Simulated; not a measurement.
A run on Al$_{3}$GaN$_{4}$ that went wrong

Someone meant to compute Al$_{3}$GaN$_{4}$ with PBE, plane waves and PAW and wrote this input.

```yaml
crystal:
  lattice:
    - [4.40143853, 0.0, 0.0]
    - [0.0, 4.40143853, 0.0]
    - [0.0, 0.0, 4.40143853]
  atoms:
    - { symbol: Al, position: [0.5289766243, 0.5449523362, -0.0189761504] }
    - { symbol: Al, position: [0.4838045352, -0.0030070654, 0.4445944527] }
    - { symbol: Al, position: [0.0214919656, 0.4576932118, 0.5323708289] }
    - { symbol: Ga, position: [-0.0291433001, -0.0358790057, 0.0607951001] }
    - { symbol: "N", position: [0.7231221367, 0.7284654806, 0.2860846438] }
    - { symbol: "N", position: [0.7306588745, 0.2572054985, 0.7809944347] }
    - { symbol: "N", position: [0.2872767966, 0.7914828387, 0.7425068549] }
    - { symbol: "N", position: [0.2430760729, 0.2751770012, 0.2281400634] }
basis:
  ecutwfc: 420
kpoints:
  mp_grid: { grid: [6, 6, 6] }
hamiltonian:
  xc: pbe
scf:
  occupations: { method: gaussian, width: 0.02 }
output:
  forces: true
  stress: true
  eigenvalues: true
relax:
  adjacent_minimum: "off"
  f_tol: 0.005
  max_steps: 1
  cell: { stress_tol: 0.05 }
```

Command:

```bash
dft run input.yaml --threads 2 --pin off --max-ram 5120MiB --backend cpu --events-out ev --progress --plain --runs-dir out
```

Output, shortened (HF is the Harris–Foulkes energy, dr2 the density residual in eV):

```text
Pseudopotential: Al, paw, valence charge 3, recommended cutoff 420 eV (normal)
Pseudopotential: Ga, paw, valence charge 13, recommended cutoff 420 eV (normal)
Pseudopotential: N, paw, valence charge 5, recommended cutoff 420 eV (normal)
Crystal: 8 atoms, lattice volume = 85.268 Å³
Basis set: ecut = 420 eV, 1743 PW (Γ), exchange–correlation on 60×60×60 points (8 copies of the dense FFT grid, shifted against one another)
Bands: 29, of which v1, the nominal top of the filled ones, is band 21 counted from 1 (20 counted from 0)
Symmetry: 1 space group operations
Space group: P1 (ITA 1), of the structure as read, at distance tolerance 4.4e-5 Å
k-points: 112 of 216 (time reversal used)
Initial density: superposition of atomic densities, corrected by the library's trained network
SCF iter   1: HF=-6937.684719 eV  Δρ=1.94e-3  dr2=2.31e-3
SCF iter   2: HF=-6937.685542 eV  Δρ=1.05e-3  dr2=5.89e-4
SCF iter   3: HF=-6937.685800 eV  Δρ=3.26e-4  dr2=1.04e-4
SCF iter   4: HF=-6937.685797 eV  Δρ=9.94e-5  dr2=5.91e-6
   ...
SCF iter   8: HF=-6937.685814 eV  Δρ=1.22e-6  dr2=1.38e-9
SCF iter   9: HF=-6937.685814 eV  Δρ=5.20e-7  dr2=2.33e-10
SCF iter  10: F=-6937.685814 eV  HF=-6937.685814 eV  Δρ=1.37e-7  dr2=1.50e-11
SCF 1 converged in 10 iterations: F = -6937.685814 eV  dr2 = 1.50e-11
relax step   1: F+E_penalty+E_count = -6937.68581351 eV  Δ(F+E_penalty+E_count) = +0.000e0 eV  max|allowed force component| = 3.923e0 eV/Å  Δτ_max = 0.0000 Å  P = +9.960 GPa  Ω = 85.268 Å³  (10 SCF iters, accepted)
Step failed. What follows is not a result of the run: it is the report of the last solve that finished, which converged after 10 SCF iterations.
Free energy (F): -6937.685814 eV
E sigma→0 (E₀):  -6937.685814 eV
Fermi energy:    9.134537 eV
--- Forces (eV/Å), atoms counted from 1 ---
  atom   1  Al    -2.64395044    -2.13012208    -0.09343252
  atom   2  Al    -0.62840776     3.10116325     3.58550576
  atom   3  Al    -0.60432600     1.77013344     0.66761250
  atom   4  Ga     2.44926841     2.91620575    -3.92325045
  atom   5  N      2.18121476    -1.74852150     0.48635751
  atom   6  N      1.69479139    -1.30815901    -2.12126499
  atom   7  N     -2.92386420    -2.09764341     0.62116736
  atom   8  N      0.47527407    -0.50305536     0.77730447
--- Stress (GPa, compression-positive) ---
       12.617963      -1.357633      -5.886875
       -1.357695       9.510312       5.603355
       -5.886824       5.603324       7.753208
  P = ⅓ Tr σ = 9.9605 GPa (99.605 kbar)
```

Problem. What is wrong, and how is it cured?

Solution. The fault is a relaxation cut at too few steps. Forces or stress still stood over their tolerances at the last step allowed. The cure is more steps.

Mended input, as a difference:

```diff
 relax:
-  max_steps: 1
+  max_steps: 100
```

With the mended input the run converges and gives a pressure of 0.00 GPa, a gap on the mesh of 3.30 eV.

The mended run took 3.6 min on 2 threads of Intel(R) Xeon(R) Processor @ 2.50GHz (Skylake/Cascade Lake), on a shared host, peak memory 0.55 GiB.